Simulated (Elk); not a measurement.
Files that Elk wrote for Yb, in atomic units. The calculation used DFT, PBE, all-electron APW+lo, Dirac cores, scalar-relativistic bands in Elk 11.2.3 with local patches.

```xyz
2
Lattice="3.8529 0.0000 0.0000 -1.9264 3.3367 0.0000 0.0000 0.0000 6.3770" Properties=species:S:1:pos:R:3 pbc="T T T"
Yb    1.9264    1.1122    4.7828
Yb    0.0000    2.2245    1.5943
```

Structure from Materials Project entry mp-141 (possibly hypothetical), not relaxed further.

Numerical set-up: a Γ-centred 9×9×5 k mesh, Fermi–Dirac smearing of 0.0816 eV, R·Kmax = 8 on the mean sphere radius, lmax = 10, no spin polarisation; no run of a second program bears this one out, and levels, gaps and moments can depend on Elk's basis and start.

Where the f shell is localised, expect the real compound to differ from this run without U.

EFG.OUT

```
(electric field gradient tensor is in Cartesian coordinates)
Species :    1 (Yb), atom :    1
 EFG tensor :
 -0.8631818636E-01  0.1073005094E-13 -0.3398493162E-17
  0.1073005094E-13 -0.8631818636E-01  0.1851582785E-16
 -0.3398493162E-17  0.1851582785E-16  0.1726363727    
 trace :  -0.2275957200E-14
 eigenvalues :
 -0.8631818636E-01 -0.8631818636E-01  0.1726363727    
Species :    1 (Yb), atom :    2
 EFG tensor :
 -0.8631818636E-01  0.1445277016E-13 -0.2777683440E-17
  0.1445277016E-13 -0.8631818636E-01  0.9301561900E-17
 -0.2777683440E-17  0.9301561900E-17  0.1726363727    
 trace :   0.2775557562E-16
 eigenvalues :
 -0.8631818636E-01 -0.8631818636E-01  0.1726363727
```

LINENGY.OUT

```
Species : 1 (Yb), atom : 1
 APW functions :
  l = 0, energy derivative = 0 :   0.1500000000    
  l = 1, energy derivative = 0 :   0.1500000000    
  l = 2, energy derivative = 0 :   0.1500000000    
  l = 3, energy derivative = 0 :   0.1500000000    
  l = 4, energy derivative = 0 :   0.1500000000    
  l = 5, energy derivative = 0 :   0.1500000000    
  l = 6, energy derivative = 0 :   0.1500000000    
  l = 7, energy derivative = 0 :   0.1500000000    
  l = 8, energy derivative = 0 :   0.1500000000    
  l = 9, energy derivative = 0 :   0.1500000000    
  l = 10, energy derivative = 0 :   0.1500000000    
 local-orbital functions :
  l.o. = 1, l = 0, energy derivative = 0 :   0.1500000000    
  l.o. = 1, l = 0, energy derivative = 1 :   0.1500000000    
  l.o. = 2, l = 1, energy derivative = 0 :   0.1500000000    
  l.o. = 2, l = 1, energy derivative = 1 :   0.1500000000    
  l.o. = 3, l = 2, energy derivative = 0 :   0.1500000000    
  l.o. = 3, l = 2, energy derivative = 1 :   0.1500000000    
  l.o. = 4, l = 3, energy derivative = 0 :   0.1500000000    
  l.o. = 4, l = 3, energy derivative = 1 :   0.1500000000    
  l.o. = 5, l = 3, energy derivative = 0 :   0.1500000000    
  l.o. = 5, l = 3, energy derivative = 0 :   0.1302521702    
  l.o. = 6, l = 0, energy derivative = 0 :   0.1500000000    
  l.o. = 6, l = 0, energy derivative = 0 :   -1.756919052    
  l.o. = 7, l = 1, energy derivative = 0 :   0.1500000000    
  l.o. = 7, l = 1, energy derivative = 0 :  -0.7358220478    
  l.o. = 8, l = 3, energy derivative = 0 :   0.1500000000    
  l.o. = 8, l = 3, energy derivative = 1 :   0.1500000000    
  l.o. = 8, l = 3, energy derivative = 2 :   0.1500000000    
Species : 1 (Yb), atom : 2
 APW functions :
  l = 0, energy derivative = 0 :   0.1500000000    
  l = 1, energy derivative = 0 :   0.1500000000    
  l = 2, energy derivative = 0 :   0.1500000000    
  l = 3, energy derivative = 0 :   0.1500000000    
  l = 4, energy derivative = 0 :   0.1500000000    
  l = 5, energy derivative = 0 :   0.1500000000    
  l = 6, energy derivative = 0 :   0.1500000000    
  l = 7, energy derivative = 0 :   0.1500000000    
  l = 8, energy derivative = 0 :   0.1500000000    
  l = 9, energy derivative = 0 :   0.1500000000    
  l = 10, energy derivative = 0 :   0.1500000000    
 local-orbital functions :
  l.o. = 1, l = 0, energy derivative = 0 :   0.1500000000    
  l.o. = 1, l = 0, energy derivative = 1 :   0.1500000000    
  l.o. = 2, l = 1, energy derivative = 0 :   0.1500000000    
  l.o. = 2, l = 1, energy derivative = 1 :   0.1500000000    
  l.o. = 3, l = 2, energy derivative = 0 :   0.1500000000    
  l.o. = 3, l = 2, energy derivative = 1 :   0.1500000000    
  l.o. = 4, l = 3, energy derivative = 0 :   0.1500000000    
  l.o. = 4, l = 3, energy derivative = 1 :   0.1500000000    
  l.o. = 5, l = 3, energy derivative = 0 :   0.1500000000    
  l.o. = 5, l = 3, energy derivative = 0 :   0.1302521702    
  l.o. = 6, l = 0, energy derivative = 0 :   0.1500000000    
  l.o. = 6, l = 0, energy derivative = 0 :   -1.756919052    
  l.o. = 7, l = 1, energy derivative = 0 :   0.1500000000    
  l.o. = 7, l = 1, energy derivative = 0 :  -0.7358220478    
  l.o. = 8, l = 3, energy derivative = 0 :   0.1500000000    
  l.o. = 8, l = 3, energy derivative = 1 :   0.1500000000    
  l.o. = 8, l = 3, energy derivative = 2 :   0.1500000000
```

EVALCORE.OUT

```
Species :    1 (Yb), atom :    1
 n =  1, l =  0, k =  1 :   -2247.700340    
 n =  2, l =  0, k =  1 :   -380.3957673    
 n =  2, l =  1, k =  1 :   -362.7765572    
 n =  2, l =  1, k =  2 :   -324.2949363    
 n =  3, l =  0, k =  1 :   -85.56594431    
 n =  3, l =  1, k =  1 :   -77.80067249    
 n =  3, l =  1, k =  2 :   -69.63245697    
 n =  3, l =  2, k =  2 :   -56.43567618    
 n =  3, l =  2, k =  3 :   -54.65132195    
 n =  4, l =  0, k =  1 :   -16.65019727    
 n =  4, l =  1, k =  1 :   -13.50902772    
 n =  4, l =  1, k =  2 :   -11.65918568    
 n =  4, l =  2, k =  2 :   -6.498012523    
 n =  4, l =  2, k =  3 :   -6.161064242    
Species :    1 (Yb), atom :    2
 n =  1, l =  0, k =  1 :   -2247.700340    
 n =  2, l =  0, k =  1 :   -380.3957673    
 n =  2, l =  1, k =  1 :   -362.7765572    
 n =  2, l =  1, k =  2 :   -324.2949363    
 n =  3, l =  0, k =  1 :   -85.56594431    
 n =  3, l =  1, k =  1 :   -77.80067249    
 n =  3, l =  1, k =  2 :   -69.63245697    
 n =  3, l =  2, k =  2 :   -56.43567618    
 n =  3, l =  2, k =  3 :   -54.65132195    
 n =  4, l =  0, k =  1 :   -16.65019727    
 n =  4, l =  1, k =  1 :   -13.50902772    
 n =  4, l =  1, k =  2 :   -11.65918568    
 n =  4, l =  2, k =  2 :   -6.498012523    
 n =  4, l =  2, k =  3 :   -6.161064242
```

(1) Convert the first atom's largest eigenvalue in EFG.OUT to Vzz in SI units.

(2) The reference level, the Fermi level, lies at 0.14498 Ha. How far below it, in eV, is the 4s level of the first atom?

Answers

(1) Elk prints second derivatives of an electron's potential energy, so Vzz = −(0.1726) × 9.7174×10²¹ V/m² = -1.68×10²¹ V/m².

(2) 457.02 eV.

The Elk run behind this (2 atoms in its input) took 48 s on one thread (processor not recorded).
